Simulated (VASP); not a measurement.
# InAgTe₂: transport in the constant relaxation-time approximation, 6 variants

InAgTe₂, I-42d (no. 122), 8 atoms in the cell.

| Functional | Variation | Electron mobility at 300 K (cm^2/(V s)) | Hole mobility at 300 K (cm^2/(V s)) | Electrons less holes for that mobility (10^18 cm^-3) | Holes less electrons for that mobility (10^18 cm^-3) | Seebeck coefficient under electron doping at 300 K (uV/K) |
|---|---|---|---|---|---|---|
| PBE | as recommended | 258 | 37 | 1.00 | 1.00 | -166 |
| PBEsol | as recommended | 259 | 38 | 1.00 | 1.00 | -155 |
| LDA | as recommended | 253 | 38 | 1.00 | 1.00 | -145 |
| r2SCAN | as recommended | 232 | 36 | 1.00 | 1.00 | -194 |
| PBE | range of temperatures, another relaxation time | 516 | 74 | 1.00 | 1.00 | -166 |
| PBE | linear energy grid | 258 | 37 | 1.00 | 1.00 | -166 |

Limits: Conductivity, mobility and heat conductivity scale with the typed relaxation time, here the same at all temperatures, so the change of scattering with temperature is missing; runs without spin-orbit coupling miss its shifts and splittings of the bands, which are large with heavy elements; convergence in the dense mesh isn't shown: a finer one can change the values by tens of percent, and electrons in a sharp valley severalfold.

## Input of the first row

INCAR:
```
SYSTEM = InAgTe2
ALGO = Normal
EDIFF = 1E-8
EFERMI = MIDGAP
ELPH_FERMI_NEDOS = 2001
ELPH_ISMEAR = -24
ELPH_MODE = TRANSPORT
ELPH_SCATTERING_APPROX = CRTA
ELPH_SELFEN_CARRIER_DEN = -1e19 -1e18 -1e16 1e16 1e18 1e19
ELPH_SELFEN_TEMPS = 150 300 450 600
ENCUT = 330
GGA = PE
ISMEAR = 0
KPAR = 4
LASPH = .TRUE.
LCHARG = .FALSE.
LREAL = .FALSE.
LWAVE = .FALSE.
NELM = 100
PREC = Accurate
SIGMA = 0.01
TRANSPORT_NEDOS = 2001
TRANSPORT_RELAXATION_TIME = 1E-14
```

KPOINTS:
```
k-points
0
Gamma
  4 4 4
```

KPOINTS_ELPH:
```
Automatic mesh
0
Gamma
  18 18 18
  0 0 0
```

POSCAR:
```
InAgTe2
1.0
   -3.2336000000      3.2336000000      6.3165500000
    3.2336000000     -3.2336000000      6.3165500000
    3.2336000000      3.2336000000     -6.3165500000
Te In Ag
4 2 2
Direct
    0.1368000000      0.6250000000      0.0118000000
    0.8750000000      0.8632000000      0.4882000000
    0.6132000000      0.1250000000      0.9882000000
    0.3750000000      0.3868000000      0.5118000000
    0.2500000000      0.7500000000      0.5000000000
    0.5000000000      0.5000000000      0.0000000000
    0.7500000000      0.2500000000      0.5000000000
    0.0000000000      0.0000000000      0.0000000000
```

Commands:
```
cat potpaw_PBE.64/Te/POTCAR potpaw_PBE.64/In_d/POTCAR potpaw_PBE.64/Ag/POTCAR > POTCAR
mpirun -np 4 vasp_std > vasp.out
```

Changes of the last row against the first:
```
+ ELPH_TRANSPORT_DRIVER = 1
+ ELPH_TRANSPORT_DFERMI_TOL = 1e-06
```

VASP 6.6.1 took 814 s on 4 cores (Intel Xeon Platinum 8488C (Sapphire Rapids)), a shared host.
